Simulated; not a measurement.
Runs of the program on SnS. It takes space group Cmcm (No. 63, orthorhombic). Conventional cell: a = 4.148 Å, b = 11.480 Å, c = 4.177 Å, α = 90.00°, β = 90.00°, γ = 90.00°. Sn (site symmetry m2m) has 5 S at 2.63 to 2.96 Å as nearest neighbours. Around S (site symmetry m2m) lie 5 Sn at 2.63 to 2.96 Å. Measurements of this composition are mostly on another form, of space group No. 62.

| task | level | cell | points for each segment of the path | gap on the mesh (eV) | pressure (GPa) | relaxed volume (Å³/atom) | largest force (eV/Å) |
| --- | --- | --- | --- | --- | --- | --- | --- |
| relaxation of cell and atoms | revPBE+D4 | relaxed | - | 0.31 | 0.0 | (c) | - |
| band structure | LDA | as given | 14 | 0.81 | (a) | - | 0.57 |
| relaxation of cell and atoms | LDA | relaxed | - | (b) | 0.0 | 22.38 | - |
| relaxation of cell and atoms | revPBE+D3(BJ) | relaxed | - | 0.26 | 0.0 | 22.82 | 0.01 |

Alike in all rows: potentials or basis built-in PAW; no spin polarisation; k mesh 7 × 7 × 7; cutoff (eV) 420; smearing fermi-dirac 0.05 eV.

Question: Fill in the values left out.

Answer: (a) -5.7; (b) 0.08; (c) 23.01.

Caveats: spin-orbit coupling is left out, which moves the levels of the heavy elements; the PAW data sets come from PBE, with cores solved anew for the run's functional, which leaves a small shift of forces and pressure; odd divisions of the mesh miss points on the zone boundary, where band edges often lie, so the gap on the mesh can be too wide (some runs); the plane-wave basis is chosen anew once the cell has moved, so the energies of steps on either side of that aren't comparable (some runs); the k mesh misses the band edges, so the gap on the mesh is wider than the one along the path (some runs); the cell was measured hot, at 905 K (some runs).

A k mesh can miss the band edges, and the runs leave out spin-orbit coupling on Sn.

Runs at the PBE level aren't shown here.

Wall-clock times with 4 atoms in the input: LDA band structure, 20 s; revPBE+D3(BJ) cell relaxation, 40 s; revPBE+D4 cell relaxation, 42 s; LDA cell relaxation, 48 s. They ran on 2 threads of Intel Xeon at 2.7 GHz. Launch command: `dft run input.yaml --threads 2 --pin off --max-ram 5632MiB --backend cpu --events-out ev --progress --plain --runs-dir out`. The times give a sense of scale, and aren't a controlled comparison. The hosts were shared, so the times are rough. The program was a development build.
